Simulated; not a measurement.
**MnIr: reading a single point**

```xyz
4
Lattice="3.8374 0.0000 0.0000 0.0000 3.8374 0.0000 0.0000 0.0000 3.6263" Properties=species:S:1:pos:R:3 pbc="T T T"
Mn    0.0000    1.9187    1.8132
Mn    1.9187    0.0000    1.8132
Ir    0.0000    0.0000    0.0000
Ir    1.9187    1.9187    0.0000
```

The numbers come from plane-wave PAW DFT: PBE, no spin polarisation, 420 eV, 9×9×9 Γ-centred k points, fermi-dirac occupations (width 0.1 eV). Nothing was relaxed.

Describe some of the short contacts.

Mn–Ir at 2.64 Å: least valence density 0.37 e/Å³ and ELF 0.29 there. Mn–Mn at 2.71 Å: least valence density 0.27 e/Å³ and ELF 0.32 there. Ir–Ir at 2.71 Å: least valence density 0.45 e/Å³ and ELF 0.38 there. These are pseudo-fields; inside the PAW spheres they differ from the all-electron ones.

Is there a gap?

It is a metal, with about 6.3 states/eV a cell as the mean within 0.25 eV of the Fermi level, mostly Mn d (77 %) and Ir d (20 %).

Is it stable against the elements?

-0.05 eV an atom against the elements' usual phases (free molecules for gases, crystals otherwise, with no correction for O₂ or N₂), so it is bound against them; other compounds may still compete. Relaxing would lower it.

What does the stress say?

The pressure is -13.6 GPa (compression positive), so with the atoms held at these fractions the cell would first shrink. The principal stresses -16.5, -16.5, -7.7 GPa differ, so its shape would change too.

How is the charge shared?

Bader charges in e: Mn +0.61, Ir -0.61. In the mean Mn gives up most and Ir takes most.

Origin: a database entry at a rescaled volume. Caveats: no spin polarisation, so a magnetic state may lie lower; atoms or cell far from equilibrium.

The run behind this (4 atoms in its input) took 36 s (wall time) on one thread (processor not recorded). The program was a development build.
